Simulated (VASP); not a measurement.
Crystal: NbB2.

```xyz
3
Lattice="3.0860 0.0000 0.0000 -1.5430 2.6726 0.0000 0.0000 0.0000 3.3060" Properties=species:S:1:pos:R:3 pbc="T T T"
Nb    0.0000    0.0000    0.0000
B     0.0000    1.7817    1.6530
B     1.5430    0.8909    1.6530
```

Base run:

* Program: VASP 6.6.1
* Functional: PBEsol
* Potentials or basis: VASP PAW PBE potentials, release 64 (Nb_sv, B)
* Cutoff: 520 eV
* k mesh: 18 × 18 × 14
* Occupations: gaussian, width 0.1 eV
* Spin: no spin polarisation

Its results: band gap on the k mesh none (metal or under the smearing width); pressure 0.3 GPa.

Question: After a change of settings the same cell gave: band gap on the k mesh none (metal or under the smearing width); pressure 3.7 GPa. Which change was it?
A. k mesh from 18 × 18 × 14 to 12 × 12 × 10
B. k mesh from 18 × 18 × 14 to 3 × 3 × 4
C. k mesh from 18 × 18 × 14 to 6 × 6 × 4
D. k mesh from 18 × 18 × 14 to 9 × 9 × 6

Answer: B.

Caveats: some runs use coarse meshes; the PAW data sets were made with another functional, which shifts forces and pressure a little.

Run times: 12 timed runs behind this (PBEsol single point; inputs of 3 atoms) took 8.9 s to 3.4 min of wall time each (median 51 s), on one MPI rank of Intel Xeon Platinum 8488C (Sapphire Rapids). Launch command: `mpirun -np 1 vasp_std > vasp.out`. The hosts were shared with other jobs.
